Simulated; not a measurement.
# MoSe2: stress in a strained cell

Aim: deform MoSe2 (equal xx and yy strain of -2 %) and compute stress, forces and field gradients with LAPW, PAW and all-electron datasets made for the crystal.

Computed with an electronic-structure code (DFT LDA, scalar-relativistic, unless a step's input says otherwise).

**1. The system as given**

The structure is trigonal, space group R3m (No. 160). The conventional cell has a = 3.292 Å, b = 3.292 Å, c = 19.392 Å, α = 90.00°, β = 90.00°, γ = 120.00°. Mo (site symmetry 3m) has 6 Se at 2.49 Å as nearest neighbours. Se (site symmetry 3m) has 3 Mo at 2.49 Å as nearest neighbours.

As a file:

```xyz
3
Lattice="1.6460 0.9503 6.4640 -1.6460 0.9503 6.4640 0.0000 -1.9006 6.4640" Properties=species:S:1:pos:R:3 pbc="T T T"
Mo    0.0000    0.0000   12.9286
Se    0.0000    0.0000    4.8551
Se    0.0000    0.0000    8.0806
```

Atoms are numbered in the order of the input: Mo1, Se2, Se3.

**2. The deformed structure**

Space group R3m before, R3m after.

**3. Full-potential LAPW**

The input, input.yaml:

```yaml
crystal:
  lattice:
    - [1.6130809274, 0.9313127076, 6.464]
    - [-1.6130809274, 0.9313127076, 6.464]
    - [0.0, -1.8626254153, 6.464]
  atoms:
    - { symbol: Mo, position: [0.6667, 0.6667, 0.6667] }
    - { symbol: Se, position: [0.2503666667, 0.2503666667, 0.2503666667] }
    - { symbol: Se, position: [0.4167, 0.4167, 0.4167] }
kpoints:
  mp_grid: { grid: [13, 13, 13] }
  band_path:
    path:
      - [0.0, 0.0, 0.0]
      - [-0.5, -0.5, -0.5]
      - [-0.5, -0.1805054243, -0.8194945757]
      - [-0.1805054243, 0.1805054243, -0.5]
      - [0.0, 0.0, -0.5]
      - [0.0, 0.0, 0.0]
      - [0.0, 0.3402527121, -0.3402527122]
      - [-0.3402527122, 0.0, -0.6597472879]
      - [-0.5, 0.0, -0.5]
    npoints: 5
scf:
  occupations: { method: fermi_dirac, width: 0.08 }
hamiltonian:
  xc: lda
  pseudopotentials: { kind: all_electron, lapw: { basis_error: 0.001 } }
output:
  forces: true
  stress: true
  eigenvalues: true
```

On the command line:

```sh
dft run input.yaml --threads 1 --pin off --max-ram 6144MiB --backend cpu --events-out ev --progress --plain --runs-dir out
```

What it wrote, shortened:

```text
LAPW: plane waves up to 8.924 Å⁻¹, error target 1.0e-3 eV per atom; small_component_spin mean_spin; Se in spheres of 1.218 Å, 24 of its electrons in bands, Dirac shells []; Mo in spheres of 1.243 Å, 32 of its electrons in bands, Dirac shells []
[...]
Pseudopotentials: kind: all_electron
Pseudopotential: Mo, LAPW, valence charge 32, Koelling and Harmon's equation, gaussian nucleus
Pseudopotential: Se, LAPW, valence charge 24, Koelling and Harmon's equation, gaussian nucleus
Functional definition: SPW92
[...]
Crystal: 3 atoms, lattice volume = 58.265 Å³
Basis set: ecut = 303.416442808513 eV, 721 PW (Γ), FFT grids on a1−a3, a2−a3, a3, exchange–correlation at level 2
Bands: 48, of which v1, the nominal top of the filled ones, is band 40 counted from 1 (39 counted from 0)
Symmetry: 6 space group operations
Space group: R3m (ITA 160), of the structure as read, at distance tolerance 3.9e-5 Å
k-points: 231 of 2197 (time reversal used)
[...]
SCF iter   1: F=—  HF=-242147.737847 eV  |F-HF|=—  |Δ(HF+E_count)|=         —  Δρ=4.99e-2  dr2=1.74e0  ethr=2.17e-3  ⟨swp⟩=2.0  Hψ=69916  notcnv=0
[...]
the basis was enlarged: its passes take 130.5 KiB over the memory plan, 1 of 1 planned eigensolver slots
[...]
SCF iter  10: F=-242146.870142 eV  HF=-242146.870142 eV  |F-HF|=7.10e-8  |Δ(HF+E_count)|=   2.95e-8  Δρ=6.27e-6  dr2=5.30e-8  ethr=2.60e-10  ⟨swp⟩=2.3  Hψ=32913  notcnv=0
[...]
NSCF: frozen V_eff on 41 k-points
SCF converged after 10 iterations
Free energy (F): -242146.870142 eV
[...]
E sigma→0 (E₀):  -242146.870103 eV
Entropy (-TS):   -0.000078 eV (-0.026 meV/atom)
Fermi energy:    14.360043 eV
[...]
--- Forces (eV/Å), atoms counted from 1 ---
  atom   1  Mo    -0.00000000    -0.00000000     0.11780342
  atom   2  Se     0.00000000     0.00000000    -1.06675099
  atom   3  Se    -0.00000000    -0.00000000     0.94887646
[...]
--- Stress (GPa, compression-positive) ---
        5.011881      -0.000000      -0.000000
       -0.000000       5.011881      -0.000000
       -0.000000      -0.000000       8.077063
  P = ⅓ Tr σ = 6.0336 GPa (60.336 kbar)
--- Band table (eV; the first three rows and the last of 231) ---
[...]
```

Wall time 2.8 min (1 thread of Intel Xeon 6975P-C (Granite Rapids), shared host); peak memory 1.2 GiB.

In short: pressure 6.03 GPa; gap 0.91 eV, indirect from T to Γ–S0; largest force 1.067 eV/Å.

**4. Frozen-core PAW**

The input, input.yaml:

```yaml
crystal:
  lattice:
    - [1.6130809274, 0.9313127076, 6.464]
    - [-1.6130809274, 0.9313127076, 6.464]
    - [0.0, -1.8626254153, 6.464]
  atoms:
    - { symbol: Mo, position: [0.6667, 0.6667, 0.6667] }
    - { symbol: Se, position: [0.2503666667, 0.2503666667, 0.2503666667] }
    - { symbol: Se, position: [0.4167, 0.4167, 0.4167] }
kpoints:
  mp_grid: { grid: [13, 13, 13] }
scf:
  occupations: { method: fermi_dirac, width: 0.08 }
hamiltonian:
  xc: lda
  pseudopotentials: { kind: paw }
output:
  forces: true
  stress: true
  eigenvalues: true
  efg: { contact_densities: true }
  write_density: true
  write_potential: true
  elf: true
  volumetric_format: npy
```

On the command line:

```sh
dft run input.yaml --threads 1 --pin off --max-ram 6144MiB --backend cpu --events-out ev --progress --plain --runs-dir out
```

What it wrote, shortened:

```text
[...]
Mo: output.efg is read without spin–orbit coupling, which moves field gradients at and beside such atoms by some per cent and up to a factor of two; PAW files take it under magnetization.noncollinear and magnetization.spin_orbit
[...]
Pseudopotentials: kind: paw
Pseudopotential: Mo, paw, valence charge 14, recommended cutoff 420 eV (normal)
Pseudopotential: Se, paw, valence charge 16, recommended cutoff 420 eV (normal)
[... 1 set-up line as earlier in the session ...]
[...]
Crystal: 3 atoms, lattice volume = 58.265 Å³
Basis set: ecut = 420 eV, 1191 PW (Γ), FFT grids on a1−a2, a2, −a2+a3
Bands: 28, of which v1, the nominal top of the filled ones, is band 23 counted from 1 (22 counted from 0)
[... 2 set-up lines as earlier in the session ...]
k-points: 231 of 2197 (time reversal used)
[...]
  atom   1  Mo    -0.00000000    -0.00000000     0.11813589
  atom   2  Se     0.00000000     0.00000000    -1.06153809
  atom   3  Se    -0.00000000    -0.00000000     0.94337189
[...]
--- Stress (GPa, compression-positive) ---
        4.970831       0.000000      -0.000000
        0.000000       4.970831      -0.000000
       -0.000000      -0.000000       8.025972
  P = ⅓ Tr σ = 5.9892 GPa (59.892 kbar)
--- PAW observables at the nuclei: V_zz in 10²¹ V/m², potentials from the cell's mean, atoms counted from 1 ---
  atom   1  Mo V_zz =    -7.759663   η = 0.0000   by run symmetry: allowed
            electrostatic potential = -6353.791502 V   contact ρ = 592709.016569 e/Å³
  atom   2  Se V_zz =   -11.243276   η = 0.0000   by run symmetry: allowed
            electrostatic potential = -4714.761925 V   contact ρ = 261631.232041 e/Å³
  atom   3  Se V_zz =   -11.409167   η = 0.0000   by run symmetry: allowed
            electrostatic potential = -4714.759419 V   contact ρ = 261631.256117 e/Å³
--- Band table (eV; the first three rows and the last of 231) ---
[...]
```

Run time: 23 s. Hardware: 1 thread of Intel Xeon 6975P-C (Granite Rapids), shared host; peak memory 0.66 GiB.

In short: pressure 5.99 GPa; gap on the k mesh 0.93 eV (an odd mesh misses the zone boundary); largest force 1.062 eV/Å; Vzz Mo1 -7.76 (η = 0.00), Se2 -11.24 (η = 0.00), Se3 -11.41 (η = 0.00) (10²¹ V/m²).

The fields are shown in the conventional cell of this run's space group, carried over from its grid by interpolation.

Density in a lattice plane of the grid's cell (edges 3.23 and 19.39 Å, at 0.000 of the third edge), which holds Mo and Se.

Ten even steps from '0' (0.02 e/Å³) to '9' (41.62 e/Å³):
```
000000
000000
000000
000000
000000
000000
100000
000000
000000
000000
000000
400000
000000
000000
910001
000000
000000
000000
000000
000000
```
Columns run along the first of these edges and rows up along the second, over one cell in 6 and 20 even steps from the bottom left corner. Atoms in the plane (fractional): Mo at (0.00, 0.67), Se at (0.00, 0.25), Se at (0.00, 0.42).

ELF in the same plane.

Values, 12 rows by 6 columns:
```
0.06 0.25 0.66 0.77 0.66 0.25
0.01 0.02 0.05 0.06 0.05 0.02
0.19 0.37 0.66 0.71 0.66 0.37
0.30 0.73 0.24 0.31 0.23 0.73
0.19 0.36 0.66 0.71 0.66 0.36
0.30 0.13 0.04 0.05 0.04 0.13
0.11 0.61 0.65 0.19 0.65 0.61
0.20 0.19 0.21 0.39 0.21 0.19
0.09 0.60 0.65 0.19 0.65 0.61
0.33 0.16 0.05 0.06 0.05 0.16
0.06 0.25 0.66 0.77 0.66 0.25
0.41 0.29 0.21 0.31 0.21 0.29
```
Columns run along the first of these edges and rows up along the second, over one cell in 6 and 12 even steps from the bottom left corner. Atoms in the plane (fractional): Mo at (0.00, 0.67), Se at (0.00, 0.25), Se at (0.00, 0.42).

Both are smooth fields of the valence electrons: close to the nuclei they are not physical.

Maxima of ELF outside the ion cores: 0.89 beside Se, off the lines to its neighbours, 0.9 Å from Se; 0.79 on the Se–Mo line, 0.9 Å from Se; 0.78 in the shell around Se, 0.8 Å from Se.

**5. All-electron PAW on datasets made for the crystal**

input.yaml, as its differences from that of step 4:

```diff
@@ -15,3 +15,3 @@
   xc: lda
-  pseudopotentials: { kind: paw }
+  pseudopotentials: { kind: all_electron, datasets: crystal }
 output:
@@ -21,5 +21 @@
   efg: { contact_densities: true }
-  write_density: true
-  write_potential: true
-  elf: true
-  volumetric_format: npy
```

On the command line:

```sh
dft run input.yaml --threads 1 --pin off --max-ram 6144MiB --backend cpu --events-out ev --progress --plain --runs-dir out
```

What it wrote, shortened:

```text
[...]
band count auto-derived: 15 (N_el = 18.0; filled up to band 9; 13 by the electrons, moments and atoms)
Mo: output.efg is read without spin–orbit coupling, which moves field gradients at and beside such atoms by some per cent and up to a factor of two; PAW files take it under magnetization.noncollinear and magnetization.spin_orbit
[...]
[... 1 set-up line as earlier in the session ...]
Pseudopotential: Mo, paw, valence charge 14, recommended cutoff 300 eV (normal), Koelling and Harmon's equation, gaussian nucleus
Pseudopotential: Se, paw, valence charge 16, recommended cutoff 300 eV (normal), Koelling and Harmon's equation, gaussian nucleus
[... 1 set-up line as earlier in the session ...]
[...]
Crystal: 3 atoms, lattice volume = 58.265 Å³
Basis set: ecut = 300 eV, 709 PW (Γ), FFT grids on a1−a3, a2−a3, a3
Bands: 15, of which v1, the nominal top of the filled ones, is band 9 counted from 1 (8 counted from 0)
[...]
        5.010683      -0.000000      -0.000000
       -0.000000       5.010683      -0.000000
       -0.000000      -0.000000       8.077571
  P = ⅓ Tr σ = 6.0330 GPa (60.330 kbar)
  It holds what live shells' own plane waves past their cutoff add
--- PAW observables at the nuclei: V_zz in 10²¹ V/m², potentials from the cell's mean, atoms counted from 1 ---
  atom   1  Mo V_zz =    -7.844976   η = 0.0000   by run symmetry: allowed
            electrostatic potential = -6349.780772 V   contact ρ = 592750.696114 e/Å³
  atom   2  Se V_zz =   -11.366039   η = 0.0000   by run symmetry: allowed
            electrostatic potential = -4711.226856 V   contact ρ = 261696.921942 e/Å³
  atom   3  Se V_zz =   -11.532410   η = 0.0000   by run symmetry: allowed
            electrostatic potential = -4711.225853 V   contact ρ = 261696.947768 e/Å³
--- Band table (eV; the first three rows and the last of 231) ---
  k-point 0: bands = ["-1.3101", "0.2038", "7.1587", "11.1176", "11.1176", "12.2292", "12.2292", "12.7284", "12.9986", "16.5914", "16.5914", "17.0773", "17.0773"]
[...]
```

Run time: 42 s. Hardware: 1 thread of Intel Xeon 6975P-C (Granite Rapids), shared host; peak memory 1.4 GiB.

This run gives: pressure 6.03 GPa; gap on the k mesh 0.93 eV (an odd mesh misses the zone boundary); largest force 1.068 eV/Å; Vzz Mo1 -7.84 (η = 0.00), Se2 -11.37 (η = 0.00), Se3 -11.53 (η = 0.00) (10²¹ V/m²).

**6. Stress and forces compared**

Stress (GPa, compression positive):

| method | xx | yy | zz | yz | xz | xy |
| --- | --- | --- | --- | --- | --- | --- |
| LAPW | 5.01 | 5.01 | 8.08 | 0.00 | 0.00 | 0.00 |
| PAW | 4.97 | 4.97 | 8.03 | 0.00 | 0.00 | 0.00 |
| crystal datasets | 5.01 | 5.01 | 8.08 | 0.00 | 0.00 | 0.00 |

Forces (eV/Å):

| atom | LAPW x | LAPW y | LAPW z | PAW x | PAW y | PAW z | crystal datasets x | crystal datasets y | crystal datasets z |
| --- | --- | --- | --- | --- | --- | --- | --- | --- | --- |
| Mo1 | 0.000 | 0.000 | 0.118 | 0.000 | 0.000 | 0.118 | 0.000 | 0.000 | 0.118 |
| Se2 | 0.000 | 0.000 | -1.067 | 0.000 | 0.000 | -1.062 | 0.000 | 0.000 | -1.068 |
| Se3 | 0.000 | 0.000 | 0.949 | 0.000 | 0.000 | 0.943 | 0.000 | 0.000 | 0.949 |

| method | pressure (GPa) | gap on the k mesh (eV) | largest force (eV/Å) | Vzz Mo1 (10²¹ V/m²) | Vzz Se2 (10²¹ V/m²) | Vzz Se3 (10²¹ V/m²) | SCF cycles, all passes |
| --- | --- | --- | --- | --- | --- | --- | --- |
| LAPW | 6.03 | 0.93 | 1.067 | – | – | – | 10 |
| PAW | 5.99 | 0.93 | 1.062 | -7.76 | -11.24 | -11.41 | 7 |
| crystal datasets | 6.03 | 0.93 | 1.068 | -7.84 | -11.37 | -11.53 | 12 |

**7. Summary of results**

| quantity | value |
| --- | --- |
| pressure | LAPW 6.03, PAW 5.99, crystal datasets 6.03 GPa |
| largest shear or deviatoric stress (LAPW) | 2.04 GPa |

The largest part of the stress beyond the pressure is 2.04 GPa in size, in the zz component; the atoms are carried along and not relaxed. No run of the undeformed cell stands beside it, so the pressure holds what the given cell had before the change. PAW: stress within 0.05 GPa of LAPW, forces within 6 meV/Å. Crystal datasets: stress within 0.01 GPa of LAPW, forces within 1 meV/Å.
